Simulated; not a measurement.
# ZrO2 (P2_1/c): settings compared

The runs below take ZrO2 through relaxation of cell and atoms, single point, with BLYP, PBE.

All numbers are computed with an electronic-structure code; they aren't measurements. Logs are shortened: lines on timing, memory, paths and dates and some standing lists are left out, and cuts for length are marked.

### 1 Starting point

The structure is monoclinic, space group P2_1/c (No. 14). Conventional cell: a = 5.149 Å, b = 5.202 Å, c = 5.323 Å, α = 90.00°, β = 99.16°, γ = 90.00°. Zr (site symmetry 1) has 7 O at 2.05 to 2.27 Å as nearest neighbours. O (site symmetry 1) is surrounded by 3 Zr at 2.05 to 2.16 Å. O (site symmetry 1) is surrounded by 4 Zr at 2.15 to 2.27 Å.

### 2 Relaxation of cell and atoms, BLYP

File input.yaml:

```yaml
crystal:
  lattice:
    - [5.1487, 0.0, 0.0]
    - [0.0, 5.2023, 0.0]
    - [-0.8477618041, 0.0, 5.2551587544]
  atoms:
    - { symbol: Zr, position: [0.2762, 0.4603, 0.709] }
    - { symbol: Zr, position: [0.7238, 0.9603, 0.791] }
    - { symbol: Zr, position: [0.7238, 0.5397, 0.291] }
    - { symbol: Zr, position: [0.2762, 0.0397, 0.209] }
    - { symbol: O, position: [0.0694, 0.1685, 0.8463] }
    - { symbol: O, position: [0.9306, 0.6685, 0.6537] }
    - { symbol: O, position: [0.9306, 0.8315, 0.1537] }
    - { symbol: O, position: [0.0694, 0.3315, 0.3463] }
    - { symbol: O, position: [0.449, 0.7441, 0.9792] }
    - { symbol: O, position: [0.551, 0.2441, 0.5208] }
    - { symbol: O, position: [0.551, 0.2559, 0.0208] }
    - { symbol: O, position: [0.449, 0.7559, 0.4792] }
hamiltonian:
  xc: blyp
  pseudopotentials: { kind: paw }
kpoints:
  mp_grid: { grid: [5, 5, 5] }
scf:
  occupations: { method: fermi_dirac, width: 0.05 }
output:
  forces: true
  stress: true
  eigenvalues: true
relax:
  f_tol: 0.01
  max_steps: 40
  cell: { stress_tol: 0.05 }
```

Potentials or basis: built-in PAW.

Launch:

```bash
$ dft run input.yaml --threads 4 --pin off --max-ram 11264MiB --backend cpu --events-out ev --progress --plain --runs-dir out
```

Log:

```text
Warning: RAYON_NUM_THREADS=4 ignored (pool sized by the plan → 4); use --threads N
Engine: dft, x86_64-unknown-linux-gnu
Pseudopotentials: kind: paw
Pseudopotential: Zr, paw, valence charge 12, recommended cutoff 420 eV (normal), Zr.paw
Pseudopotential: O, paw, valence charge 6, recommended cutoff 420 eV (normal), O.paw
Functional definition: BLYP
  parameter beta = 0.0042
  parameter a = 0.04918
  parameter b = 0.132
  parameter c = 0.2533
  parameter d = 0.349
  exchange = b88_x(beta = beta)
  correlation = lyp_c(a = a, b = b, c = c, d = d)
Crystal: 12 atoms, lattice volume = 140.760 Å³
Basis set: ecut = 420 eV, 2755 PW (Γ), exchange–correlation on 72×72×72 points (8 copies of the dense FFT grid, shifted against one another)
Bands: 60, of which v1, the nominal top of the filled ones, is band 48 counted from 1 (47 counted from 0)
Symmetry: 4 space group operations
Space group: P21/c (ITA 14), of the structure as read, at distance tolerance 5.2e-5 Å
k-points: 39 of 125
Non-local potential: Zr, projectors of the file, l = 0: 3, l = 1: 2, l = 2: 2, l = 3: 2
Non-local potential: O, projectors of the file, l = 0: 2, l = 1: 2, l = 2: 1
PAW form: soft (Blöchl's): semilocal exchange-correlation on the pseudo side does not see the compensation charge
PAW frozen core: Zr, regenerated for the run's functional, and the local potential with it (the file was generated under x = pbe(κ = 0.804, μ = 0.2195149727645171), c = pbe(β = 0.06672455060314922))
PAW frozen core: O, regenerated for the run's functional, and the local potential with it (the file was generated under x = pbe(κ = 0.804, μ = 0.2195149727645171), c = pbe(β = 0.06672455060314922))
PAW one-centre angular grid: Zr, 590 points (default); XC on 64 Gauss nodes
PAW one-centre angular grid: O, 110 points (default); XC on 64 Gauss nodes
Initial density: superposition of atomic densities (neutral atoms: chi_scale 0, normalization atom), corrected by the library's trained network
Initial wavefunctions: pseudopotential atomic-orbital guess
Functional: x = b88, c = lyp
SCF iter   1: F=—  HF=-21363.790894 eV  |F-HF|=—  |Δ(HF+E_count)|=         —  Δρ=2.24e-2  dr2=4.96e-1  ethr=1.77e-3  ⟨swp⟩=5.1  Hψ=8965  notcnv=0  defer=12
preconditioner: auto → Resta (q_TF=auto, 2.560 Å⁻¹)  ε∞=4.0  [insulator: Δε(μ)=3.986 eV  Ē_g=16.831 eV  σ=0.050 eV  W_gap=1.00  n_scr=34 (ndim 8)  ℏωp=29.4 eV  f_vac=0.028  D(μ)=0.00/eV (n_scr^D=0)  ε∞_Penn≈4.0]
SCF iter   2: F=—  HF=-21363.667696 eV  |F-HF|=—  |Δ(HF+E_count)|=   1.23e-1  Δρ=5.55e-3  dr2=3.58e-2  ethr=5.17e-4  ⟨swp⟩=2.0  Hψ=4101  notcnv=0  defer=231
SCF iter   3: F=—  HF=-21363.660290 eV  |F-HF|=—  |Δ(HF+E_count)|=   7.41e-3  Δρ=1.84e-3  dr2=2.47e-3  ethr=3.73e-5  ⟨swp⟩=2.0  Hψ=3408  notcnv=0  defer=231
SCF iter   4: F=—  HF=-21363.660421 eV  |F-HF|=—  |Δ(HF+E_count)|=   1.32e-4  Δρ=4.22e-4  dr2=1.64e-4  ethr=2.58e-6  ⟨swp⟩=2.0  Hψ=3981  notcnv=0  defer=231
SCF iter   5: F=—  HF=-21363.660433 eV  |F-HF|=—  |Δ(HF+E_count)|=   1.16e-5  Δρ=1.80e-4  dr2=3.64e-5  ethr=1.71e-7  ⟨swp⟩=2.0  Hψ=3357  notcnv=0  defer=231
SCF iter   6: F=—  HF=-21363.660437 eV  |F-HF|=—  |Δ(HF+E_count)|=   3.93e-6  Δρ=7.48e-5  dr2=6.77e-6  ethr=3.79e-8  ⟨swp⟩=2.2  Hψ=2877  notcnv=0  defer=231
SCF iter   7: F=—  HF=-21363.660438 eV  |F-HF|=—  |Δ(HF+E_count)|=   1.38e-6  Δρ=1.79e-5  dr2=4.43e-7  ethr=7.05e-9  ⟨swp⟩=2.0  Hψ=2881  notcnv=0  defer=231
SCF iter   8: F=-21363.660438 eV  HF=-21363.660438 eV  |F-HF|=2.18e-9  |Δ(HF+E_count)|=   6.65e-8  Δρ=2.21e-6  dr2=9.73e-9  ethr=1.04e-10  ⟨swp⟩=10.6  Hψ=9341  notcnv=0
SCF 1 converged in 8 iterations: F = -21363.660438 eV  dr2 = 9.73e-9
relax step   1: F+E_penalty+E_count = -21363.66043839 eV  Δ(F+E_penalty+E_count) = +0.000e0 eV  max|allowed force component| = 1.221e-1 eV/Å  Δτ_max = 0.0000 Å  P = +11.280 GPa  Ω = 140.760 Å³  (8 SCF iters, dr2 threshold 1.00e-7 eV, accepted)
[... 105 lines left out ...]
SCF 10 converged in 7 iterations: F = -21363.921916 eV  dr2 = 8.96e-12
relax step  10: F+E_penalty+E_count = -21363.92191555 eV  Δ(F+E_penalty+E_count) = -2.247e-3 eV  max|allowed force component| = 7.062e-3 eV/Å  Δτ_max = 0.0000 Å  P = +0.026 GPa  Ω = 148.530 Å³  stress off target by 3.94e-2 GPa  SCF on the basis re-selected at this cell (its energy is not comparable with the rows above)  (7 SCF iters)
basis re-selected at this cell: Δ(F+E_penalty+E_count) = -2.247e-3 eV, ΔP = +0.010 GPa vs the last step (what re-selecting the basis moved, of the pressure what is left beyond the Pulay correction that the steps carried, after the strain that the cell walked since its last selection, with what the two solves' SCF thresholds leave and, on support functions, any second-order correction that the steps lacked; it is no measure of the basis error at this ecutwfc). This SCF's stress stands 3.94e-2 GPa from its target on what of the cell is left free (relax.cell.stress_tol is 5.00e-2 GPa) and its largest allowed force component is 7.06e-3 eV/Å (relax.f_tol is 1.00e-2 eV/Å): within both
SCF converged after 7 iterations
Free energy (F): -21363.921916 eV
Harris-Foulkes:  -21363.921916 eV  (|F-HF|=2.18e-11)
Internal energy: -21363.921916 eV  (E = F + TS)
E sigma→0 (E₀):  -21363.921916 eV
Fermi energy:    11.866324 eV
--- Per-component energies (eV) ---
  E_band       = -406.707364
  E_kinetic    = 2740.849199
  E_local      = -5278.591788  (includes V_loc(G=0)·N_el)
  E_nonlocal   = 692.636749
  E_hartree    = 1773.151012
  E_xc         = -1229.078332
  E_vxc        = -1503.624288  (∫ρ·V_xc dr)
  E_paw        = -13160.375165  (= ΣΔE_a)
  E_vpaw       = -604.299499  (= ΣTr[D̂ρ^β])
  E_aug_tail   = 0.020246  (compensation charges beyond the density's cutoff)
  E_ewald      = -6902.879464
  E_core_change = 0.345626  (= ΣΔE_core)
  E_smearing   = -0.000000  (= −TS)
  E_closure    = -0.000000  (closes the sum)
  Σ components = -21363.921916   (vs F -21363.921916, Δ=0.00e0)
--- Forces (eV/Å), atoms counted from 1 ---
  atom   1  Zr    -0.00706248    -0.00257690    -0.00195284
  atom   2  Zr     0.00706248    -0.00257690     0.00195284
  atom   3  Zr     0.00706248     0.00257690     0.00195284
  atom   4  Zr    -0.00706248     0.00257690    -0.00195284
  atom   5  O      0.00252280     0.00137026     0.00044477
  atom   6  O     -0.00252280     0.00137026    -0.00044477
  atom   7  O     -0.00252280    -0.00137026    -0.00044477
  atom   8  O      0.00252280    -0.00137026     0.00044477
  atom   9  O      0.00147471    -0.00096405     0.00021068
  atom  10  O     -0.00147471    -0.00096405    -0.00021068
  atom  11  O     -0.00147471     0.00096405    -0.00021068
  atom  12  O      0.00147471     0.00096405     0.00021068
  max |Σ_I F_I| component: 8.67e-19 eV/Å
--- Stress (GPa, compression-positive) ---
        0.029784       0.000000      -0.009298
        0.000000       0.018535       0.000000
       -0.009298       0.000000       0.030370
  P = ⅓ Tr σ = 0.0262 GPa (0.262 kbar)
--- Band table (eV; the first three rows and the last of 39) ---
  k-point 0: bands = ["-37.7944", "-37.7471", "-37.7430", "-37.7420", "-16.2316", "-16.1834", "-16.1736", "-15.9351", "-15.8407", "-15.7984", "-15.7583", "-15.7234", "-15.6982", "-15.6869", "-15.6384", "-15.5758", "-7.2448", "-6.3065", "-6.1370", "-6.1216", "-5.6760", "-5.6534", "-5.4813", "-5.3858", "5.3397", "5.3808", "5.7845", "5.9104", "5.9152", "6.2345", "6.9268", "7.1424", "7.4547", "7.5675", "7.6373", "7.6698", "8.2087", "8.3752", "8.3839", "8.4096", "8.5422", "8.9676", "8.9742", "9.2428", "9.4655", "9.5544", "9.8328", "10.0275", "14.0778", "14.1979", "14.5423", "14.8063", "14.8670", "15.1050", "15.2473", "15.5826", "15.5838", "16.0059", "16.2214", "16.2827"]
  k-point 1: bands = ["-37.7898", "-37.7514", "-37.7429", "-37.7423", "-16.2014", "-16.1494", "-16.1366", "-15.9630", "-15.8875", "-15.7751", "-15.7542", "-15.7498", "-15.7006", "-15.6767", "-15.6447", "-15.6213", "-7.1121", "-6.2649", "-6.1527", "-6.0898", "-5.7472", "-5.6844", "-5.5429", "-5.4238", "5.4481", "5.5508", "5.8683", "5.9739", "6.1544", "6.3797", "6.8276", "7.0865", "7.2327", "7.5245", "7.6570", "7.7683", "8.0041", "8.1156", "8.2721", "8.5447", "8.6265", "8.8043", "8.9069", "9.3399", "9.3717", "9.4564", "9.7227", "9.8568", "14.0925", "14.2348", "14.3722", "14.7592", "15.0631", "15.1685", "15.3814", "15.5635", "15.7086", "15.8249", "16.2503", "16.6097"]
  k-point 2: bands = ["-37.7779", "-37.7632", "-37.7428", "-37.7426", "-16.1197", "-16.0882", "-16.0435", "-16.0009", "-15.9812", "-15.8460", "-15.7371", "-15.7351", "-15.7153", "-15.6940", "-15.6671", "-15.6583", "-6.7676", "-6.3597", "-6.1638", "-6.0900", "-5.7600", "-5.6811", "-5.6743", "-5.5395", "5.7325", "5.9603", "5.9938", "6.1549", "6.5799", "6.6357", "6.7455", "6.8482", "6.8692", "7.4438", "7.5276", "7.6135", "7.7416", "8.0657", "8.1388", "8.4504", "8.5815", "8.7720", "8.8098", "9.2228", "9.3254", "9.4179", "9.5231", "9.6443", "14.1776", "14.2653", "14.3324", "14.5134", "15.2199", "15.2346", "15.5885", "15.6896", "15.7427", "15.7722", "16.3734", "16.5792"]
  k-point 38: bands = ["-37.7710", "-37.7637", "-37.7473", "-37.7443", "-16.1802", "-16.1514", "-16.0969", "-16.0424", "-15.8964", "-15.8238", "-15.7498", "-15.7220", "-15.6852", "-15.6739", "-15.6413", "-15.6219", "-6.6539", "-6.4448", "-6.2190", "-6.1702", "-5.7519", "-5.7353", "-5.5299", "-5.5192", "5.9080", "6.0255", "6.2096", "6.2345", "6.3348", "6.5590", "6.6947", "6.7572", "7.1494", "7.4948", "7.5747", "7.8183", "7.8956", "7.9974", "8.2727", "8.5104", "8.5335", "8.8036", "8.8428", "8.9438", "9.1567", "9.2206", "9.3444", "9.4729", "14.0781", "14.2149", "14.4222", "14.6169", "15.0898", "15.1638", "15.1969", "15.3325", "15.5531", "15.7367", "16.2597", "16.4955"]
--- Relaxed structure (8 steps of the walk, 8 accepted, 2 SCFs on fresh bases) ---
  F+E_penalty+E_count = -21363.92191555 eV   max|allowed force component| = 7.062e-3 eV/Å   (the final SCF, on the basis selected at the relaxed cell)
  cell:  # Å, volume = 148.5300 Å³
    - [5.2444114510789595, 4.184576243712154e-33, -0.02224711824413576]
    - [3.659483799732441e-33, 5.271822187196087, -5.3930482155226704e-33]
    - [-0.8862283394663196, -6.136858615053373e-33, 5.376013302881755]
  atoms:
    - { symbol: Zr, position: [0.2743158447229016, 0.4569723823240007, 0.7105168205783985] }
    - { symbol: Zr, position: [0.7256841552770984, 0.9569723823240006, 0.7894831794216012] }
    - { symbol: Zr, position: [0.7256841552770985, 0.5430276176759994, 0.28948317942160134] }
    - { symbol: Zr, position: [0.2743158447229016, 0.04302761767599938, 0.21051682057839863] }
    - { symbol: O, position: [0.06224287095072266, 0.1799712290156279, 0.8555195769906373] }
    - { symbol: O, position: [0.937757129049277, 0.679971229015628, 0.6444804230093623] }
    - { symbol: O, position: [0.9377571290492774, 0.8200287709843722, 0.14448042300936242] }
    - { symbol: O, position: [0.062242870950722735, 0.3200287709843722, 0.3555195769906375] }
    - { symbol: O, position: [0.4528595331355198, 0.7439502416097574, 0.9719149559067322] }
    - { symbol: O, position: [0.5471404668644804, 0.2439502416097574, 0.5280850440932678] }
    - { symbol: O, position: [0.5471404668644803, 0.2560497583902427, 0.02808504409326784] }
    - { symbol: O, position: [0.45285953313551974, 0.7560497583902427, 0.4719149559067321] }
```

It took 81 s on 4 threads of AMD EPYC 7R43 (Zen 3), shared host; peak memory 0.75 GiB.

What came out:

| Item | Value |
| --- | --- |
| Free energy | -21363.9219 eV |
| Relaxed volume | 12.38 Å³/atom |
| Relaxed cell | a = 5.244 Å, b = 5.272 Å, c = 5.449 Å, α = 90.00°, β = 99.60°, γ = 90.00° |
| Space group after relaxing (to 0.05 Å) | P2_1/c (No. 14) |
| Energy gained by relaxing | 21.8 meV/atom |
| Ionic steps | 10 |
| Pressure after relaxing | 0.0 GPa |
| Largest force after relaxing | 0.008 eV/Å |
| Band gap on the k mesh | 3.69 eV, indirect (least direct gap 3.75 eV) |

Forces in eV/Å, atoms in the order of the input:
```
Zr  -0.007 -0.003 -0.002
Zr   0.007 -0.003  0.002
Zr   0.007  0.003  0.002
Zr  -0.007  0.003 -0.002
O    0.003  0.001  0.000
O   -0.003  0.001  0.000
O   -0.003 -0.001  0.000
O    0.003 -0.001  0.000
O    0.001 -0.001  0.000
O   -0.001 -0.001  0.000
O   -0.001  0.001  0.000
O    0.001  0.001  0.000
```

Step by step:
| step | energy change (eV) | largest force (eV/Å) | volume (Å³) |
| --- | --- | --- | --- |
| 1 | 0.0000 | 0.1564 | 140.76 |
| 2 | -0.1793 | 0.1201 | 149.44 |
| 3 | -0.2028 | 0.1050 | 147.86 |
| 4 | -0.2034 | 0.1553 | 148.06 |
| 5 | -0.2093 | 0.0867 | 147.65 |
| 6 | -0.2118 | 0.0363 | 148.16 |
| 7 | -0.2124 | 0.0025 | 148.12 |
| 8 | -0.2605 | 0.0038 | 148.12 |
| 9 | -0.2592 | 0.0076 | 148.53 |
| 10 | -0.2615 | 0.0078 | 148.53 |

Final structure:
```cif
data_structure
_symmetry_space_group_name_H-M 'P 1'
_symmetry_Int_Tables_number 1
_cell_length_a 5.2445
_cell_length_b 5.2718
_cell_length_c 5.4486
_cell_angle_alpha 90.000
_cell_angle_beta 99.604
_cell_angle_gamma 90.000
_cell_volume 148.53
loop_
_atom_site_label
_atom_site_type_symbol
_atom_site_fract_x
_atom_site_fract_y
_atom_site_fract_z
_atom_site_occupancy
Zr1 Zr 0.27432 0.45697 0.71052 1
Zr2 Zr 0.72568 0.95697 0.78948 1
Zr3 Zr 0.72568 0.54303 0.28948 1
Zr4 Zr 0.27432 0.04303 0.21052 1
O1 O 0.06224 0.17997 0.85552 1
O2 O 0.93776 0.67997 0.64448 1
O3 O 0.93776 0.82003 0.14448 1
O4 O 0.06224 0.32003 0.35552 1
O5 O 0.45286 0.74395 0.97191 1
O6 O 0.54714 0.24395 0.52809 1
O7 O 0.54714 0.25605 0.02809 1
O8 O 0.45286 0.75605 0.47191 1
```

Caveat: odd divisions of the mesh miss points on the zone boundary, where band edges often lie, so the gap on the mesh can be too wide; the plane-wave basis is chosen anew once the cell has moved, so the energies of steps on either side of that aren't comparable; the pressure holds a Pulay correction of +0.8 GPa for the finite cutoff; the PAW data sets come from PBE, with cores solved anew for the run's functional, which leaves a small shift of forces and pressure.

### 3 Single point, PBE

input.yaml: that of step 2 with these lines changed.

```diff
@@ -19,6 +19,6 @@
 hamiltonian:
-  xc: blyp
+  xc: pbe
   pseudopotentials: { kind: paw }
 kpoints:
-  mp_grid: { grid: [5, 5, 5] }
+  mp_grid: { grid: [3, 3, 3] }
 scf:
@@ -29,5 +29 @@
   eigenvalues: true
-relax:
-  f_tol: 0.01
-  max_steps: 40
-  cell: { stress_tol: 0.05 }
```

Potentials or basis: built-in PAW.

Launch:

```bash
$ dft run input.yaml --threads 4 --pin off --max-ram 11264MiB --backend cpu --events-out ev --progress --plain --runs-dir out
```

It took 2.5 s on 4 threads of AMD EPYC 7R43 (Zen 3), shared host; peak memory 0.57 GiB.

It converged, with:

* Free energy: -21296.0751 eV
* Pressure: 4.9 GPa
* Largest force: 0.140 eV/Å
* Band gap on the k mesh: 3.77 eV, indirect (least direct gap 3.87 eV)

Forces on the atoms (eV/Å):
```
Zr   0.002 -0.112  0.084
Zr  -0.002 -0.112 -0.084
Zr  -0.002  0.112 -0.084
Zr   0.002  0.112  0.084
O   -0.050  0.011 -0.076
O    0.050  0.011  0.076
O    0.050 -0.011  0.076
O   -0.050 -0.011 -0.076
O   -0.032 -0.111 -0.032
O    0.032 -0.111  0.032
O    0.032  0.111  0.032
O   -0.032  0.111 -0.032
```

Stress tensor (GPa, compression positive):
```
 4.78  0.00 -0.35
 0.00  5.28  0.00
-0.35  0.00  4.69
```

Levels at points of the mesh, in eV from the valence-band top:
```csv
k point,band 44,band 45,band 46,band 47,band 48,band 49,band 50,band 51,band 52,band 53
"(0.00, 0.00, 0.00)",-0.81,-0.59,-0.50,-0.21,0.00,4.04,4.38,4.66,4.93,5.01
```

Caveat: odd divisions of the mesh miss points on the zone boundary, where band edges often lie, so the gap on the mesh can be too wide; the pressure holds a Pulay correction of +0.7 GPa for the finite cutoff.

### 4 How close it comes

Step 3. The gap isn't set beside the deposited one, since this odd mesh misses points on the zone boundary.
